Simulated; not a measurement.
## MgAu under changes of volume

One of the cells (17.307 Å³/atom); the others are scaled copies at fixed shape and fractional positions:

```
Au Mg
1.0
     3.25900    0.00000    0.00000
     0.00000    3.25900    0.00000
     0.00000    0.00000    3.25900
Au Mg
1 1
Cartesian
  0.0000 0.0000 0.0000
  1.6295 1.6295 1.6295
```

- Program: an electronic-structure code
- Functional: PBEsol
- Potentials or basis: built-in PAW earlier set
- Cutoff: 620 eV (not typed: the program's choice for these potentials)
- k mesh: 8 × 8 × 8
- Occupations: fermi-dirac, width 0.05 eV
- Spin: no spin polarisation

| volume (Å³/atom) | energy over the lowest point (meV/atom) | pressure (GPa) |
| --- | --- | --- |
| 16.269 | 21.82 | 6.9 |
| 16.615 | 9.64 | 4.4 |
| 16.961 | 2.56 | 2.2 |
| 17.307 | 0.00 | 0.3 |
| 17.653 | 1.43 | -1.5 |
| 17.999 | ? | ? |
| 18.345 | 14.48 | -4.4 |

Question: What does the run at 17.999 Å³/atom give?

Answer: Energy over the lowest point 6.39 meV/atom; pressure -3.0 GPa.

Worked out: A Birch-Murnaghan fit of order 3 (a polynomial in V^(-2/3)) to the other rows has its minimum at 17.35 Å³/atom with B0 = V·E''(V) = 91 GPa and B' = 5.1. It gives 6.39 meV/atom at 17.999 Å³/atom, against the run's 6.39, and -dE/dV = -3.1 GPa, against -3.0.

Energies are extrapolated to zero smearing.

Caveats: the PAW data sets come from PBE, with cores solved anew for the run's functional, which leaves a small shift of forces and pressure.

Cost: 7 timed runs behind this (PBEsol single point; inputs of 2 atoms) took 1.4 to 2.2 s of wall time each (median 1.7 s), on 2 threads of Arm Neoverse V1. Launch command: `dft run input.yaml --threads 2 --pin off --max-ram 5632MiB --backend cpu --events-out ev --progress --plain --runs-dir out`. The hosts were shared, and the program was a development build.
